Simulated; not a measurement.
# NMR crystallography of K3B6BrO10: given against relaxed positions

Start: a refined structure from the COD.

Space group R3m:H (No. 160); a = 10.1153, c = 8.8592 Å, γ = 120.00°.

| site | Wyckoff | site symmetry | x | y | z |
| --- | --- | --- | --- | --- | --- |
| K | 9b | .m | 0.8469 | 0.1531 | 0.2095 |
| B4 | 9b | .m | 0.0878 | 0.9122 | 0.5367 |
| B7 | 9b | .m | 0.2989 | 0.1495 | 0.6535 |
| Br | 3a | 3m | 0.0000 | 0.0000 | 0.9885 |
| O11 | 18c | 1 | 0.2328 | 0.9998 | 0.6184 |
| O17 | 9b | .m | 0.1115 | 0.8885 | 0.3832 |
| O20 | 3a | 3m | 0.0000 | 0.0000 | 0.5435 |

One atom of each set is listed; the run and its k-mesh use a cell of 20 atoms with edges of 6.54, 6.54, 6.54 Å.

Level of theory: DFT, PBE, plane waves and PAW, scalar-relativistic, 420 eV cutoff, Γ-centred 4×4×4 k-points, Fermi–Dirac smearing 0.02 eV.

The largest force at the start is 0.79 eV/Å. Relaxing the ions at fixed cell moves them by 0.035 Å at most (atom 20, O) and 0.022 Å rms.

```
site  moved (Å)                                           first shell before                                            first shell after  V_zz before (10²¹ V/m²)  η before
   K      0.010  6 O at 2.79–2.85 Å, 2 Br at 3.31–3.32 Å; also 2 B at 3.15 Å  6 O at 2.78–2.84 Å, 2 Br at 3.30–3.32 Å; also 2 B at 3.14 Å                     1.51      0.33
  B4      0.022                                           4 O at 1.42–1.54 Å                                           4 O at 1.46–1.53 Å                     0.71      0.22
  B7      0.018                                           3 O at 1.35–1.39 Å                                           3 O at 1.37–1.38 Å                     2.44      0.03
  Br      0.021                                           6 K at 3.31–3.32 Å                                           6 K at 3.30–3.32 Å                    -3.21      0.00
 O11      0.020                               2 B at 1.35–1.47 Å, angle 125°                               2 B at 1.37–1.47 Å, angle 124°                     8.23      0.12
 O17      0.029                               2 B at 1.39–1.42 Å, angle 131°                               2 B at 1.38–1.46 Å, angle 129°                    10.52      0.82
 O20      0.035                                                3 B at 1.54 Å                                                3 B at 1.53 Å                   -13.77      0.00
```

(1) How do the gradients change?

Results:

(1) 

```tsv
site	V_zz after	η after	change of V_zz
K	1.53	0.31	+0.02
B4	0.63	0.20	-0.08
B7	2.45	0.06	+0.01
Br	-3.21	0.00	0.00
O11	8.33	0.03	+0.10
O17	10.51	0.87	-0.01
O20	-13.66	0.00	+0.11
```

The largest change of V_zz is on O20, from -13.77 to -13.66. The whole tensor moves most on O11, by 0.42 along its most changed direction. In per cent, |V_zz| changes by +1 on K, -10 to 0 on B, 0 on Br, -1 to +1 on O (all sites that start above 0.5). On B4 V_xx and V_yy change places (or their axes turn by over 50°), so the two values of η hide a larger change.

Run times: of two timed runs behind this (inputs of 20 atoms), the shorter took 35 s of wall time and the longer 1.8 min, on one thread of Arm Neoverse V2. Launch command: `dft run input.yaml --threads 1 --pin off --max-ram 2560MiB --backend cpu --events-out ev --progress --plain --runs-dir out`. The hosts were shared with other jobs. The program was a development build.
